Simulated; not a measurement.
# NiH2O2 (P-3m1): which magnetic order lies lowest

Which of a few magnetic orders of NiH2O2 (P-3m1) is lowest at one geometry?

Program: an electronic-structure code. Level of theory: DFT PBE, scalar-relativistic, plane waves, PAW. These are calculated values, not measurements.

The runs add the D3(BJ) dispersion term to the functional named.

## (1) The structure to begin with

Symmetry: P-3m1, No. 164, trigonal system. The conventional cell has a = 3.153 Å, b = 3.153 Å, c = 4.448 Å, α = 90.00°, β = 90.00°, γ = 120.00°. Around Ni (site symmetry -3m) lie 6 O at 2.08 Å. H (site symmetry 3m) has 1 O at 0.97 Å as nearest neighbours. O (site symmetry 3m) is surrounded by 1 H at 0.97 Å.

Coordinates:

```cif
data_structure
_symmetry_space_group_name_H-M 'P 1'
_symmetry_Int_Tables_number 1
_cell_length_a 3.1529
_cell_length_b 3.1529
_cell_length_c 4.4480
_cell_angle_alpha 90.000
_cell_angle_beta 90.000
_cell_angle_gamma 120.000
_cell_volume 38.29
loop_
_atom_site_label
_atom_site_type_symbol
_atom_site_fract_x
_atom_site_fract_y
_atom_site_fract_z
_atom_site_occupancy
Ni1 Ni 0.00000 0.00000 0.00000 1
H1 H 0.33333 0.66667 0.44294 1
H2 H 0.66667 0.33333 0.55706 1
O1 O 0.33333 0.66667 0.22409 1
O2 O 0.66667 0.33333 0.77591 1
```

This cell comes from an earlier session at PBE: 7.659 Å³/atom at 0.00 GPa, on a 10×10×6 mesh.

## (2) Antiferromagnetic, propagation vector (0, 0, 1/2)

Input file input.yaml:

```yaml
crystal:
  lattice:
    - [3.1529306567, 0.0, 0.0]
    - [-1.5764653284, 2.7305180451, 0.0]
    - [0.0, 0.0, 8.8959879226]
  atoms:
    - { symbol: Ni, position: [0.0, 0.0, 0.0], spin: 2.0 }
    - { symbol: H, position: [0.3333333333, 0.6666666667, 0.2214688745] }
    - { symbol: H, position: [0.6666666667, 0.3333333333, 0.2785311255] }
    - { symbol: O, position: [0.3333333333, 0.6666666667, 0.1120463475] }
    - { symbol: O, position: [0.6666666667, 0.3333333333, 0.3879536525] }
    - { symbol: Ni, position: [0.0, 0.0, 0.5], spin: -2.0 }
    - { symbol: H, position: [0.3333333333, 0.6666666667, 0.7214688745] }
    - { symbol: H, position: [0.6666666667, 0.3333333333, 0.7785311255] }
    - { symbol: O, position: [0.3333333333, 0.6666666667, 0.6120463475] }
    - { symbol: O, position: [0.6666666667, 0.3333333333, 0.8879536525] }
basis:
  ecutwfc: 420
  ecutrho_ratio: 4
kpoints:
  mp_grid: { grid: [8, 8, 4] }
hamiltonian:
  xc: pbe
  dispersion: d3bj
scf:
  occupations: { method: gaussian, width: 0.05 }
  lower_state_search: "off"
output:
  forces: true
  stress: true
  eigenvalues: true
  populations: true
magnetization:
  spin_polarized: true
```

Run with:

```console
$ dft run input.yaml --threads 2 --pin off --max-ram 5120MiB --backend cpu --events-out ev --progress --plain --runs-dir out
```

Output:

```text
Warning: RAYON_NUM_THREADS=2 ignored (pool sized by the plan → 2); use --threads N
Engine: dft, aarch64-unknown-linux-gnu
Pseudopotentials: kind: paw
Pseudopotential: Ni, paw, valence charge 18, recommended cutoff 420 eV (normal), Ni.paw
Pseudopotential: H, paw, valence charge 1, recommended cutoff 420 eV (normal), H.paw
Pseudopotential: O, paw, valence charge 6, recommended cutoff 420 eV (normal), O.paw
Functional definition: PBE
  parameter kappa = 0.804
  parameter beta = 0.06672455060314922
  exchange = pbe_x(kappa = kappa, mu = beta*pi^2/3)
  correlation = pbe_c(beta = beta)
Crystal: 10 atoms, lattice volume = 76.587 Å³
Basis set: ecut = 420 eV, 1505 PW (Γ), exchange–correlation on 48×48×120 points (8 copies of the dense FFT grid, shifted against one another)
Bands: 44, of which v1, the nominal top of the filled ones, is band 32 counted from 1 (31 counted from 0)
Symmetry: 12 space group operations
Space group: P-3m1 (ITA 164), of the structure as read, at distance tolerance 4.2e-5 Å
Magnetic group: BNS 164.90 (UNI 1320), of the structure as read, at distance tolerance 4.2e-5 Å
k-points: 35 of 256
Non-local potential: Ni, projectors of the file, l = 0: 3, l = 1: 2, l = 2: 3, l = 3: 1
Non-local potential: H, projectors of the file, l = 0: 2, l = 1: 1
Non-local potential: O, projectors of the file, l = 0: 2, l = 1: 2, l = 2: 1
PAW form: soft (Blöchl's): semilocal exchange-correlation on the pseudo side does not see the compensation charge
PAW one-centre angular grid: Ni, 590 points (default); XC on 64 Gauss nodes
PAW one-centre angular grid: H, 110 points (default); XC on 64 Gauss nodes
PAW one-centre angular grid: O, 110 points (default); XC on 64 Gauss nodes
Initial density: superposition of atomic densities (chi_scale 0.1, normalization cell, long waves kept (reshape's long-wave potential 0.12 eV rms))
Starting moments: Σ|m| = 4 μB on 2 of 10 sites
Starting magnetic order: antiferromagnet; a translation exchanges its spin sublattices: spin-degenerate at every k-point
Initial wavefunctions: pseudopotential atomic-orbital guess
Functional: x = pbe(κ = 0.804, μ = 0.2195149727645171), c = pbe(β = 0.06672455060314922)
SCF iter   1: F=—  HF=-14030.544249 eV  |F-HF|=—  |Δ(HF+E_count)|=         —  Δρ=2.61e-1 (↑2.61e-1 ↓2.61e-1)  dr2=1.19e2  dr2_m=1.41e1  M=0.000 μB ∫|m|=0.303 μB  β_m=0.30  ethr=3.10e-3  ⟨swp⟩=5.5  Hψ=5623  notcnv=0  defer=10
preconditioner: auto → Kerker (q_TF=auto, 2.648 Å⁻¹)  [metal: Δε(μ)=0.045 eV  Ē_g=16.185 eV  σ=0.050 eV  W_gap=0.46  n_scr=24 (ndim 8)  ℏωp=29.4 eV  f_vac=0.002  D(μ)=3.49/eV (n_scr^D=38)]
spin=Collinear: Kerker preconditioning applied to the charge; magnetization (m = ρ↑ − ρ↓) channel mixes plain (no charge-response kernel on spin).
SCF iter   2: F=—  HF=-14013.924904 eV  |F-HF|=—  |Δ(HF+E_count)|=    1.66e1  Δρ=6.61e-2 (↑6.61e-2 ↓6.61e-2)  dr2=6.57e0  dr2_m=9.89e-1  M=0.000 μB ∫|m|=3.944 μB  β_m=0.30  ethr=3.10e-3  ⟨swp⟩=4.0  Hψ=3974  notcnv=0  defer=164
preconditioner: auto → Resta (q_TF=auto, 2.648 Å⁻¹)  ε∞=5.0  [insulator: Δε(μ)=0.548 eV  Ē_g=14.768 eV  σ=0.050 eV  W_gap=1.00  n_scr=24 (ndim 8)  ℏωp=29.4 eV  f_vac=0.000  D(μ)=0.00/eV (n_scr^D=0)  ε∞_Penn≈5.0]
spin=Collinear: Resta preconditioning applied to the charge; magnetization (m = ρ↑ − ρ↓) channel mixes plain (no charge-response kernel on spin).
SCF iter   3: F=—  HF=-14012.579151 eV  |F-HF|=—  |Δ(HF+E_count)|=    1.35e0  Δρ=4.55e-2 (↑4.55e-2 ↓4.55e-2)  dr2=3.52e0  dr2_m=7.22e-1  M=0.000 μB ∫|m|=3.934 μB  β_m=0.30  ethr=3.10e-3  ⟨swp⟩=3.2  Hψ=2913  notcnv=0  defer=222
Mixer restart at iter 3: flushing history
spin-set hold released at iteration 3 (the charge has settled, or the pull on large starting moments outlasts its swing): the magnetisation degrees of freedom join the quasi-Newton model from the next iteration; the mixer history was flushed
SCF iter   4: F=—  HF=-14012.236814 eV  |F-HF|=—  |Δ(HF+E_count)|=   3.42e-1  Δρ=3.19e-2 (↑3.19e-2 ↓3.19e-2)  dr2=1.75e0  dr2_m=3.07e-1  M=0.000 μB ∫|m|=3.954 μB  β_m=0.62  ethr=3.10e-3  ⟨swp⟩=2.1  Hψ=1738  notcnv=0  defer=224
SCF iter   5: F=—  HF=-14012.259204 eV  |F-HF|=—  |Δ(HF+E_count)|=   2.24e-2  Δρ=6.93e-3 (↑6.93e-3 ↓6.93e-3)  dr2=7.97e-2  dr2_m=1.09e-2  M=0.000 μB ∫|m|=4.009 μB  β_m=0.81  ethr=2.74e-3  ⟨swp⟩=2.4  Hψ=2403  notcnv=0  defer=224
SCF iter   6: F=—  HF=-14012.320097 eV  |F-HF|=—  |Δ(HF+E_count)|=   6.09e-2  Δρ=7.41e-3 (↑7.41e-3 ↓7.41e-3)  dr2=8.29e-2  dr2_m=2.03e-3  M=0.000 μB ∫|m|=4.019 μB  β_m=0.66  ethr=1.24e-4  ⟨swp⟩=2.6  Hψ=3092  notcnv=0  defer=230
SCF iter   7: F=—  HF=-14012.299728 eV  |F-HF|=—  |Δ(HF+E_count)|=   2.04e-2  Δρ=3.13e-3 (↑3.13e-3 ↓3.13e-3)  dr2=1.69e-2  dr2_m=7.36e-4  M=0.000 μB ∫|m|=4.015 μB  β_m=0.54  ethr=1.24e-4  ⟨swp⟩=2.5  Hψ=2583  notcnv=0  defer=230
SCF iter   8: F=—  HF=-14012.298164 eV  |F-HF|=—  |Δ(HF+E_count)|=   1.56e-3  Δρ=8.37e-4 (↑8.37e-4 ↓8.37e-4)  dr2=1.78e-3  dr2_m=2.41e-5  M=0.000 μB ∫|m|=4.017 μB  β_m=0.77  ethr=2.64e-5  ⟨swp⟩=2.0  Hψ=2160  notcnv=0  defer=226
SCF iter   9: F=—  HF=-14012.299627 eV  |F-HF|=—  |Δ(HF+E_count)|=   1.46e-3  Δρ=4.32e-4 (↑4.32e-4 ↓4.32e-4)  dr2=3.71e-4  dr2_m=1.93e-5  M=0.000 μB ∫|m|=4.017 μB  β_m=0.88  ethr=2.78e-6  ⟨swp⟩=2.0  Hψ=2034  notcnv=0  defer=226
SCF iter  10: F=—  HF=-14012.299789 eV  |F-HF|=—  |Δ(HF+E_count)|=   1.62e-4  Δρ=6.17e-5 (↑6.17e-5 ↓6.17e-5)  dr2=7.30e-6  dr2_m=3.95e-7  M=0.000 μB ∫|m|=4.018 μB  β_m=0.94  ethr=5.79e-7  ⟨swp⟩=2.0  Hψ=2010  notcnv=0  defer=226
SCF iter  11: F=—  HF=-14012.299725 eV  |F-HF|=—  |Δ(HF+E_count)|=   6.39e-5  Δρ=1.25e-5 (↑1.25e-5 ↓1.25e-5)  dr2=5.13e-7  dr2_m=1.33e-8  M=0.000 μB ∫|m|=4.017 μB  β_m=0.97  ethr=1.14e-8  ⟨swp⟩=2.0  Hψ=2059  notcnv=0  defer=226
SCF iter  12: F=-14012.299726 eV  HF=-14012.299726 eV  |F-HF|=4.45e-8  |Δ(HF+E_count)|=   1.17e-6  Δρ=3.30e-6 (↑3.30e-6 ↓3.30e-6)  dr2=2.94e-8  dr2_m=1.09e-9  M=0.000 μB ∫|m|=4.017 μB  ethr=1.56e-10  ⟨swp⟩=11.3  Hψ=8261  notcnv=0
WARN: dispersion: an atom stands within reach of a switch of its C6 between two reference coordination numbers of its element: through that C6 alone, e_disp changes by 0.025 eV or more while the distances to its neighbours run over a stretch of 0.05 Å that contains this geometry (sites counted from 0 in the run's list of atoms or, in a supercell that it derives, in that cell's: here a list of 10) — site 0 (Ni): coordination number 4.420 (about 3.79 to 5.05 with every neighbour 0.05 Å farther or nearer), switch near 4.043 between the references 6.292 (weight 0.98) and 1.794 (weight 0.00), e_disp changing by some 0.07 eV; site 5 (Ni): coordination number 4.420 (about 3.79 to 5.05 with every neighbour 0.05 Å farther or nearer), switch near 4.043 between the references 6.292 (weight 0.98) and 1.794 (weight 0.00), e_disp changing by some 0.07 eV; some 0.15 eV in sum. This is how the published method behaves, and the energy and the forces stay consistent. Where you compare this geometry's total energy with another's, compare their components.e_disp too, and, where the geometries are yours to choose, keep both on one side of the switch, which a site's coordination number tells: a relaxation that ends in reach of it can search the other side under relax.adjacent_minimum: search, except where no move that the cell, the constraints and the symmetry allow carries the atom there
SCF 1 converged in 12 iterations: F = -14012.299726 eV  dr2 = 2.94e-8
SCF converged after 12 iterations
Magnetization: 0.0000 μB (32.0000 up, 32.0000 down)
Absolute magnetization: 4.0150 μB (∫|ρ↑−ρ↓|, with the PAW one-centre terms)
Spin contamination: 1.9918 ħ² per cell (⟨S²⟩ above its minimum at these occupations)
Per-site moments (μB) at R_I (Å): [(1.592247140232536, 0.8560934037192635), (0.0011623379199412732, 0.4015363599441036), (-0.0011623379199412979, 0.4015363599441037), (0.07139538455680144, 0.4015363599441036), (-0.07139538455680154, 0.4015363599441037), (-1.592247140232536, 0.8560934037192635), (-0.001162337919941292, 0.40153635994410347), (0.001162337919941286, 0.40153635994410347), (-0.07139538455680146, 0.40153635994410347), (0.07139538455680147, 0.40153635994410347)]
Free energy (F): -14012.299726 eV
Harris-Foulkes:  -14012.299726 eV  (|F-HF|=4.45e-8)
Internal energy: -14012.299726 eV  (E = F + TS)
E sigma→0 (E₀):  -14012.299726 eV
Fermi energy:    8.325568 eV
--- Per-component energies (eV) ---
  E_band       = -986.068706
  E_kinetic    = 1308.814833
  E_local      = -11336.623641  (includes V_loc(G=0)·N_el)
  E_nonlocal   = 1485.611422
  E_hartree    = 4697.296052
  E_xc         = -493.801200
  E_vxc        = -632.550838  (∫ρ·V_xc dr)
  E_paw        = -3901.525268  (= ΣΔE_a)
  E_vpaw       = -1205.919944  (= ΣTr[D̂ρ^β])
  E_aug_tail   = 0.006096  (compensation charges beyond the density's cutoff)
  E_ewald      = -5770.818632
  E_disp       = -1.259388  (pairwise vdW)
  E_smearing   = -0.000000  (= −TS)
  E_closure    = -0.000000  (closes the sum)
  Σ components = -14012.299726   (vs F -14012.299726, Δ=0.00e0)
--- Forces (eV/Å), atoms counted from 1 ---
  atom   1  Ni    -0.00000000    -0.00000000     0.00000000
  atom   2  H      0.00000000    -0.00000000     0.00912811
  atom   3  H     -0.00000000     0.00000000    -0.00912811
  atom   4  O     -0.00000000    -0.00000000    -0.00416294
  atom   5  O     -0.00000000     0.00000000     0.00416294
  atom   6  Ni    -0.00000000     0.00000000     0.00000000
  atom   7  H      0.00000000    -0.00000000     0.00912811
  atom   8  H     -0.00000000     0.00000000    -0.00912811
  atom   9  O     -0.00000000    -0.00000000    -0.00416294
  atom  10  O      0.00000000     0.00000000     0.00416294
  max |Σ_I F_I| component: 2.46e-18 eV/Å
--- Stress (GPa, compression-positive) ---
       -0.082352      -0.000000      -0.000000
       -0.000000      -0.082352      -0.000000
       -0.000000      -0.000000      -0.041281
  P = ⅓ Tr σ = -0.0687 GPa (-0.687 kbar)
--- Band table (eV; the first three rows and the last of 70) ---
  k-point 0 ↑: bands = ["-96.4121", "-94.3303", "-56.8228", "-56.8228", "-56.7170", "-54.7606", "-54.7606", "-54.7554", "-13.1278", "-12.4947", "-12.3177", "-11.5409", "-1.7658", "-0.4680", "0.6221", "2.3307", "2.5115", "2.5115", "3.5437", "3.5437", "4.9829", "4.9829", "5.3718", "5.3718", "5.7458", "5.7458", "6.0536", "6.9112", "6.9112", "6.9757", "7.5941", "7.5941", "9.7072", "9.7072", "9.8650", "11.9538", "13.6687", "13.7884", "17.8695", "18.2803", "18.8618", "22.0268", "22.0268", "22.3056"]
  k-point 1 ↑: bands = ["-96.4121", "-94.3303", "-56.8228", "-56.8228", "-56.7170", "-54.7606", "-54.7606", "-54.7554", "-13.0834", "-12.6927", "-12.0978", "-11.6083", "-1.6424", "-0.7960", "1.0022", "2.1373", "2.5122", "2.5122", "3.5414", "3.5414", "4.9990", "4.9990", "5.3552", "5.3552", "5.7473", "5.7473", "6.0537", "6.9113", "6.9113", "6.9749", "7.5967", "7.5967", "9.7062", "9.7062", "10.1071", "11.5182", "13.7730", "13.9636", "17.5647", "18.0765", "19.6246", "22.0355", "22.0355", "22.0787"]
  k-point 2 ↑: bands = ["-96.4121", "-94.3303", "-56.8228", "-56.8228", "-56.7170", "-54.7606", "-54.7606", "-54.7554", "-13.0004", "-12.8512", "-11.8928", "-11.7390", "-1.3525", "-1.2248", "1.5574", "1.7023", "2.5129", "2.5129", "3.5388", "3.5388", "5.0164", "5.0164", "5.3369", "5.3369", "5.7487", "5.7487", "6.0538", "6.9113", "6.9113", "6.9741", "7.5992", "7.5992", "9.7052", "9.7052", "10.6970", "10.7824", "13.9601", "13.9930", "17.5931", "17.7198", "20.8260", "20.8710", "22.0476", "22.0476"]
  k-point 34 ↓: bands = ["-96.4114", "-94.3296", "-56.8311", "-56.8285", "-56.7155", "-54.7701", "-54.7670", "-54.7538", "-12.1297", "-12.0881", "-11.8501", "-11.8039", "-0.1099", "-0.0654", "0.1374", "0.2336", "2.1277", "2.3935", "2.6294", "2.8043", "3.3208", "3.3504", "3.8906", "4.1756", "5.9428", "6.0635", "6.1304", "6.6844", "6.8423", "6.9549", "7.1822", "7.2179", "9.2059", "9.2869", "15.0729", "15.1312", "15.6170", "15.6690", "16.4085", "16.5081", "17.3312", "17.6222", "20.0240", "20.1511"]
--- Löwdin populations: 10 sites ---
  site symbol       q [e]    m [muB]
     0     Ni     16.8712     1.5557
     1      H      0.6424    -0.0011
     2      H      0.6424     0.0011
     3      O      6.8255     0.2087
     4      O      6.8255    -0.2087
     5     Ni     16.8712    -1.5557
     6      H      0.6424     0.0011
     7      H      0.6424    -0.0011
     8      O      6.8255    -0.2087
     9      O      6.8255     0.2087
  spilling = 0.006038 (of n_electrons = 64.000000)
```

It took 7.9 s on 2 threads of Arm Neoverse V1, shared host; peak memory 0.46 GiB.

This gives: volume 7.659 Å³/atom, pressure -0.07 GPa, mesh gap 1.45 eV, moments in the atoms' spheres Ni 1.59, -1.59; O 0.07, -0.07 μB.

In this order, neighbours among magnetic atoms: 6 of 6 parallel, 0 of 2 parallel (shell by shell, nearest first).

(Part 1 of 4 ends here.)
